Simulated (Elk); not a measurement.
# HgTe (Cmcm) in Elk: settings compared

Aim: see how the results for HgTe move with the level of theory and the settings. Levels: PBEsol, LDA. Tasks: band structure.

All numbers are computed with Elk 11.2.3 (patched build); they aren't measurements. Logs are shortened: lines on timing, memory, paths and dates and some standing lists are left out, and cuts for length are marked.

**1. The crystal as given**

It takes space group Cmcm (No. 63, orthorhombic). Conventional cell: a = 5.985 Å, b = 6.934 Å, c = 5.798 Å, α = 90.00°, β = 90.00°, γ = 90.00°. Around Hg (site symmetry m2m) lie 5 Te at 3.02 to 3.06 Å. Te (site symmetry m2m) is surrounded by 5 Hg at 3.02 to 3.06 Å.

Measurements of this composition are mostly on another form, of space group No. 216.

**2. Band structure, PBEsol**

elk.in

```
tasks
  0
  21

xctype
  22

rgkmax
  8.0

gmaxvr
  14.0

lmaxapw
  10

lmaxo
  10

nrmtscf
  1.5

nempty
  8

epspot
  1e-06

epsengy
  1e-05

maxscl
  120

stype
  3

swidth
  0.001837466

tforce
  .true.

plot1d
  12 80
  0.0 0.0 0.0
  0.4362617401 0.4362617401 0.0
  0.0 0.5 0.0
  0.0 0.5 0.5
  0.4362617401 0.4362617401 0.5
  0.0 0.0 0.5
  0.0 0.0 0.0
  -0.5 0.5 0.0
  -0.4362617401 0.5637382599 0.0
  -0.4362617401 0.5637382599 0.5
  -0.5 0.5 0.5
  -0.5 0.5 0.0

sppath
  './'

avec
  5.65503944301 -6.55154630352 0.00000000000
  5.65503944301 6.55154630352 0.00000000000
  0.00000000000 0.00000000000 10.95692875758

atoms
  2
  'Hg.in'
  2
  0.6569500000 0.3430500000 0.2500000000   0.000 0.000 0.000
  0.3430500000 0.6569500000 0.7500000000   0.000 0.000 0.000
  'Te.in'
  2
  0.2151910000 0.7848090000 0.2500000000   0.000 0.000 0.000
  0.7848090000 0.2151910000 0.7500000000   0.000 0.000 0.000

ngridk
  6 6 5
```

Hg.in

```
 'Hg'                                       : spsymb
 'mercury'                                  : spname
  -80.0000                                  : spzn
   365653.2015                              : spmass
  0.223607E-06    2.7700    36.5968    700    : rminsp, rmt, rmaxsp, nrmt
  22                                        : nstsp
   1   0   1   2.00000  T                   : nsp, lsp, ksp, occsp, spcore
   2   0   1   2.00000  T
   2   1   1   2.00000  T
   2   1   2   4.00000  T
   3   0   1   2.00000  T
   3   1   1   2.00000  T
   3   1   2   4.00000  T
   3   2   2   4.00000  T
   3   2   3   6.00000  T
   4   0   1   2.00000  T
   4   1   1   2.00000  T
   4   1   2   4.00000  T
   4   2   2   4.00000  T
   4   2   3   6.00000  T
   4   3   3   6.00000  T
   4   3   4   8.00000  T
   5   0   1   2.00000  T
   5   1   1   2.00000  F
   5   1   2   4.00000  F
   5   2   2   4.00000  F
   5   2   3   6.00000  F
   6   0   1   2.00000  F
   1                                        : apword
    0.1500   0  F                           : apwe0, apwdm, apwve
   0                                        : nlx
   5                                        : nlorb
   0   2                                    : lorbl, lorbord
    0.1500   0  F                           : lorbe0, lorbdm, lorbve
    0.1500   1  F
   1   2                                    : lorbl, lorbord
    0.1500   0  F                           : lorbe0, lorbdm, lorbve
    0.1500   1  F
   2   2                                    : lorbl, lorbord
    0.1500   0  F                           : lorbe0, lorbdm, lorbve
    0.1500   1  F
   1   2                                    : lorbl, lorbord
    0.1500   0  F                           : lorbe0, lorbdm, lorbve
   -2.2710   0  T
   2   2                                    : lorbl, lorbord
    0.1500   0  F                           : lorbe0, lorbdm, lorbve
   -0.3442   0  T
```

Te.in

```
 'Te'                                       : spsymb
 'tellurium'                                : spname
  -52.0000                                  : spzn
   232600.5708                              : spmass
  0.277350E-06    2.5800    40.9670    600    : rminsp, rmt, rmaxsp, nrmt
  17                                        : nstsp
   1   0   1   2.00000  T                   : nsp, lsp, ksp, occsp, spcore
   2   0   1   2.00000  T
   2   1   1   2.00000  T
   2   1   2   4.00000  T
   3   0   1   2.00000  T
   3   1   1   2.00000  T
   3   1   2   4.00000  T
   3   2   2   4.00000  T
   3   2   3   6.00000  T
   4   0   1   2.00000  T
   4   1   1   2.00000  T
   4   1   2   4.00000  T
   4   2   2   4.00000  F
   4   2   3   6.00000  F
   5   0   1   2.00000  F
   5   1   1   2.00000  F
   5   1   2   2.00000  F
   1                                        : apword
    0.1500   0  F                           : apwe0, apwdm, apwve
   0                                        : nlx
   5                                        : nlorb
   0   2                                    : lorbl, lorbord
    0.1500   0  F                           : lorbe0, lorbdm, lorbve
    0.1500   1  F
   1   2                                    : lorbl, lorbord
    0.1500   0  F                           : lorbe0, lorbdm, lorbve
    0.1500   1  F
   2   2                                    : lorbl, lorbord
    0.1500   0  F                           : lorbe0, lorbdm, lorbve
    0.1500   1  F
   2   2                                    : lorbl, lorbord
    0.1500   0  F                           : lorbe0, lorbdm, lorbve
   -1.5022   0  T
   0   2                                    : lorbl, lorbord
    0.1500   0  F                           : lorbe0, lorbdm, lorbve
   -0.5594   0  T
```

Potentials or basis: APW+lo.

The run is started by

```sh
$ OMP_NUM_THREADS=4 elk
```

INFO.OUT:

```text
┌─────────────────────────┐
│ Elk code version 11.2.3 │
└─────────────────────────┘

All units are atomic (Hartree, Bohr, etc.)

┌─────────────────────────────────────────────────┐
│ Ground-state run starting from atomic densities │
└─────────────────────────────────────────────────┘

Lattice vectors :
   5.655039443      -6.551546304       0.000000000
   5.655039443       6.551546304       0.000000000
   0.000000000       0.000000000       10.95692876

Reciprocal lattice vectors :
  0.5555385927     -0.4795192628       0.000000000
  0.5555385927      0.4795192628      -0.000000000
  -0.000000000       0.000000000      0.5734440231

Unit cell volume      :    811.8920460
Brillouin zone volume :   0.3055211769

Muffin-tin inner radius fraction :   0.1000000000E-01

Nuclei treated as point charges

Species : 1 (Hg)
 parameters loaded from : Hg.in
 name : mercury
 nuclear charge    :   -80.00000000
 electronic charge :    80.00000000
 atomic mass :    365653.2015
 muffin-tin radius :    2.770000000
 number of radial points in muffin-tin :   1049
 inner part over the whole radius :   0.9895836941E-02
 number on inner part of muffin-tin    :    760
 approximate nuclear radius :   0.1038385165E-03
 number of mesh points to nuclear radius :    411
 atomic positions (lattice), magnetic fields (Cartesian) :
  1 :   0.15695000  0.34305000  0.25000000    0.00000000  0.00000000  0.00000000
  2 :  -0.15695000 -0.34305000 -0.25000000    0.00000000  0.00000000  0.00000000

Species : 2 (Te)
 parameters loaded from : Te.in
 name : tellurium
 nuclear charge    :   -52.00000000
 electronic charge :    52.00000000
 atomic mass :    232600.5708
 muffin-tin radius :    2.580000000
 number of radial points in muffin-tin :    897
 inner part over the whole radius :   0.9966253745E-02
 number on inner part of muffin-tin    :    646
 approximate nuclear radius :   0.8944870508E-04
 number of mesh points to nuclear radius :    338
 atomic positions (lattice), magnetic fields (Cartesian) :
  1 :  -0.28480900 -0.21519100  0.25000000    0.00000000  0.00000000  0.00000000
  2 :   0.28480900  0.21519100 -0.25000000    0.00000000  0.00000000  0.00000000

Total number of atoms per unit cell :    4
Total muffin-tin volume :    321.9290104
 ratio of muffin-tin to unit cell volume :   0.3965170148

Spin treatment :
 spin-unpolarised

Number of Bravais lattice symmetries :    8
Number of crystal symmetries         :    8
Crystal has inversion symmetry
Real symmetric eigensolver will be used

k-point grid :      6     6     5
k-point offset :    0.000000000       0.000000000       0.000000000
k-point set is reduced with full crystal symmetry group
Total number of k-points :       39

Muffin-tin radius times maximum |G+k| :    8.000000000
 using average radius
Maximum |G+k| for APW functions       :    2.990654206
Maximum (1/2)|G+k|²                   :    4.472006289
Maximum |G| for potential and density :    14.00000000
Constant for pseudocharge density :   10
 order of it for each species :   17  17
 order of it for pair densities of each species (exact exchange by exxq0 0: 21) :   14  12
Radial integration step length :    1

G-vector grid sizes :     40    40    49
Number of G-vectors :    37617

Maximum angular momentum used for
 APW functions            :   10
 outer part of muffin-tin :   10
 inner part of muffin-tin :    2

Total nuclear charge    :   -264.0000000
Total core charge       :    196.0000000
Total valence charge    :    68.00000000
Total excess charge     :    0.000000000
Total electronic charge :    264.0000000

Effective Wigner radius, rₛ :   0.9021288744

Number of empty states         :     32
Total number of valence states :     67
Total number of core states    :    196

Third-order local-orbitals added for an l without core states : T
Total number of local-orbitals :     64

Exchange-correlation functional :     22     0     0
 PBEsol, Phys. Rev. Lett. 100, 136406 (2008)
 gradient requirement :    1
 generalised gradient approximation (GGA)

Smearing type :    3
[... 16 lines left out ...]

Energies :
 Fermi                       :     0.45412357786259E-01
 sum of occupied eigenvalues :     -32513.292684167
 electron kinetic            :      59720.842748697
 core electron kinetic       :      58979.801522910
 Coulomb                     :     -111540.14226765
 Coulomb potential           :     -90806.421471589
 nuclear-nuclear             :     -4280.8993418029
 electron-nuclear            :     -123787.12622223
 Madelung                    :     -66136.931531851
 xc potential                :     -1427.7139612750
 exchange                    :     -1065.2160257737
 correlation                 :     -17.362346385490
 electron entropic           :    -0.50946340175572E-03
 total energy                :     -52901.878400572
[... 9 lines left out ...]
Charges :
 core                        :    196.0000000
 valence                     :    68.00000000
 interstitial                :    7.002133896
 muffin-tins (core leakage)
  species : 1 (Hg)
   atom 1                    :    78.62593574     (  0.8790634843E-04)
   atom 2                    :    78.62593574     (  0.8790634843E-04)
  species : 2 (Te)
   atom 1                    :    49.87299731     (  0.4555232090E-03)
   atom 2                    :    49.87299731     (  0.4555232090E-03)
 total in muffin-tins        :    256.9978661
 total calculated charge     :    263.9989156
 total charge                :    264.0000000
 error                       :   0.1084350719E-02

┌─────────────────┐
│ Loop number : 2 │
└─────────────────┘

Energies :
 Fermi                       :     0.46465456702284E-01
 sum of occupied eigenvalues :     -32513.263259434
 electron kinetic            :      59720.125557861
 core electron kinetic       :      58979.192063582
 Coulomb                     :     -111540.40200232
 Coulomb potential           :     -90806.131037816
 nuclear-nuclear             :     -4280.8993418029
 electron-nuclear            :     -123787.93385013
 Madelung                    :     -66137.336483410
 xc potential                :     -1427.2577794798
 exchange                    :     -1065.2285543918
 correlation                 :     -17.362537684893
 electron entropic           :    -0.50838835580562E-03
 total energy                :     -52902.868044921
[... 9 lines left out ...]
Charges :
 core                        :    196.0000000
 valence                     :    68.00000000
 interstitial                :    6.998291657
 muffin-tins (core leakage)
  species : 1 (Hg)
   atom 1                    :    78.63038267     (  0.8776531300E-04)
   atom 2                    :    78.63038267     (  0.8776531300E-04)
  species : 2 (Te)
   atom 1                    :    49.87047150     (  0.4554595719E-03)
   atom 2                    :    49.87047150     (  0.4554595719E-03)
 total in muffin-tins        :    257.0017083
 total calculated charge     :    263.9989161
 total charge                :    264.0000000
 error                       :   0.1083938814E-02

RMS change in Kohn-Sham potential (target) :   0.1218393490     (  0.1000000000E-05)
Absolute change in total energy (target)   :   0.9896443496     (  0.1000000000E-04)

[... 14 loops left out; their totals and residuals stand in TOTENERGY.OUT and RMSDVS.OUT ...]

┌──────────────────┐
│ Loop number : 17 │
└──────────────────┘

Energies :
 Fermi                       :     0.17015168227083
 sum of occupied eigenvalues :     -32489.747494993
 electron kinetic            :      59730.709325060
 core electron kinetic       :      58981.908627849
 Coulomb                     :     -111548.62095847
 Coulomb potential           :     -90794.522127516
 nuclear-nuclear             :     -4280.8993418029
 electron-nuclear            :     -123815.68885149
 Madelung                    :     -66151.359894707
 xc potential                :     -1425.9346925374
 exchange                    :     -1065.6768741178
 correlation                 :     -17.369516759482
 electron entropic           :    -0.48623728732026E-03
 total energy                :     -52900.958510520
[... 9 lines left out ...]
Charges :
 core                        :    196.0000000
 valence                     :    68.00000000
 interstitial                :    6.817280433
 muffin-tins (core leakage)
  species : 1 (Hg)
   atom 1                    :    78.79813337     (  0.8262282278E-04)
   atom 2                    :    78.79813337     (  0.8262282278E-04)
  species : 2 (Te)
   atom 1                    :    49.79322642     (  0.4455051898E-03)
   atom 2                    :    49.79322642     (  0.4455051898E-03)
 total in muffin-tins        :    257.1827196
 total calculated charge     :    263.9989462
 total charge                :    264.0000000
 error                       :   0.1053832773E-02

RMS change in Kohn-Sham potential (target) :   0.5674345565E-08 (  0.1000000000E-05)
Absolute change in total energy (target)   :   0.5164853064E-05 (  0.1000000000E-04)

Convergence targets achieved

┌──────────────────┐
│ Loop number : 18 │
└──────────────────┘

Energies :
 Fermi                       :     0.17015168508388
 sum of occupied eigenvalues :     -32489.747494264
 electron kinetic            :      59730.709325847
 core electron kinetic       :      58981.908628412
 Coulomb                     :     -111548.62095865
 Coulomb potential           :     -90794.522127666
 nuclear-nuclear             :     -4280.8993418029
 electron-nuclear            :     -123815.68885166
 Madelung                    :     -66151.359894816
 xc potential                :     -1425.9346924451
 exchange                    :     -1065.6768741182
 correlation                 :     -17.369516759778
 electron entropic           :    -0.48623729076278E-03
 total energy                :     -52900.958509917
[... 9 lines left out ...]
Charges :
 core                        :    196.0000000
 valence                     :    68.00000000
 interstitial                :    6.817280440
 muffin-tins (core leakage)
  species : 1 (Hg)
   atom 1                    :    78.79813336     (  0.8262281680E-04)
   atom 2                    :    78.79813336     (  0.8262281680E-04)
  species : 2 (Te)
   atom 1                    :    49.79322642     (  0.4455051905E-03)
   atom 2                    :    49.79322642     (  0.4455051905E-03)
 total in muffin-tins        :    257.1827196
 total calculated charge     :    263.9989462
 total charge                :    264.0000000
 error                       :   0.1053832762E-02

┌──────────────────────────────┐
│ Self-consistent loop stopped │
└──────────────────────────────┘

Warning : core states of species 2 leak from the muffin-tin :   0.4455051905E-03

Wrote STATE.OUT

Warning : forces can be off the total's slope at a low rgkmax or by a GGA

Forces :
 species :    1 (Hg)
  atom :    1
   Hellmann-Feynman          :    -0.00000000    0.10495207   -0.00000000
   IBS                       :     0.00000000   -0.10501339    0.00000000
   total force               :     0.00000000   -0.00006132    0.00000000
   total magnitude           :     0.00006132
  atom :    2
   Hellmann-Feynman          :     0.00000000   -0.10495207    0.00000000
   IBS                       :    -0.00000000    0.10501339   -0.00000000
   total force               :    -0.00000000    0.00006132    0.00000000
   total magnitude           :     0.00006132
 species :    2 (Te)
  atom :    1
   Hellmann-Feynman          :    -0.00000000    0.24281986    0.00000000
   IBS                       :     0.00000000   -0.24645729   -0.00000000
   total force               :     0.00000000   -0.00363744    0.00000000
   total magnitude           :     0.00363744
  atom :    2
   Hellmann-Feynman          :     0.00000000   -0.24281986    0.00000000
   IBS                       :    -0.00000000    0.24645729   -0.00000000
   total force               :    -0.00000000    0.00363744    0.00000000
   total magnitude           :     0.00363744
```

Run time: 77 s. Hardware: 4 threads of Arm Neoverse V2, shared host; peak memory 0.5 GiB.

Results:

| Property | Result |
| --- | --- |
| Free energy | -1439508.4148 eV |
| Largest force | 0.187 eV/Å |
| Band gap along the path | none (metal or under the smearing width) |
| Density of states at the Fermi level | 1.53 states/eV per cell |

Forces on the atoms (eV/Å):
```
Hg   0.000 -0.003  0.000
Hg   0.000  0.003  0.000
Te   0.000 -0.187  0.000
Te   0.000  0.187  0.000
```

Levels at the corners of the path, in eV from the Fermi level:
| point | band 32 | band 33 | band 34 | band 35 | band 36 | band 37 |
| --- | --- | --- | --- | --- | --- | --- |
| Γ | -2.44 | -0.94 | -0.40 | -0.32 | -0.03 | 4.15 |
| X | -1.93 | -1.79 | -1.47 | -1.47 | -0.49 | 3.35 |
| S | -1.84 | -0.76 | -0.45 | 1.48 | 2.52 | 2.97 |
| R | -0.81 | 0.30 | 0.30 | 1.97 | 1.97 | 3.82 |
| A | -3.11 | -2.20 | -2.20 | 2.17 | 2.17 | 5.33 |
| Z | -1.74 | -1.17 | -1.17 | 1.49 | 1.49 | 4.85 |
| Γ | -2.44 | -0.94 | -0.40 | -0.32 | -0.03 | 4.15 |
| Y | -1.87 | -1.71 | -1.70 | -1.66 | -1.34 | 3.31 |
| X1 | -1.93 | -1.79 | -1.47 | -1.47 | -0.49 | 3.35 |
| A1 | -3.11 | -2.20 | -2.20 | 2.17 | 2.17 | 5.33 |
| T | -3.03 | -2.86 | -2.86 | 2.13 | 2.13 | 5.62 |
| Y | -1.87 | -1.71 | -1.70 | -1.66 | -1.34 | 3.31 |

Caveat: spin-orbit coupling is left out, which moves the levels of the heavy elements; forces at this basis size can be off by some per cent; some core charge leaks from the spheres.

(Continued in part 2 of 2.)
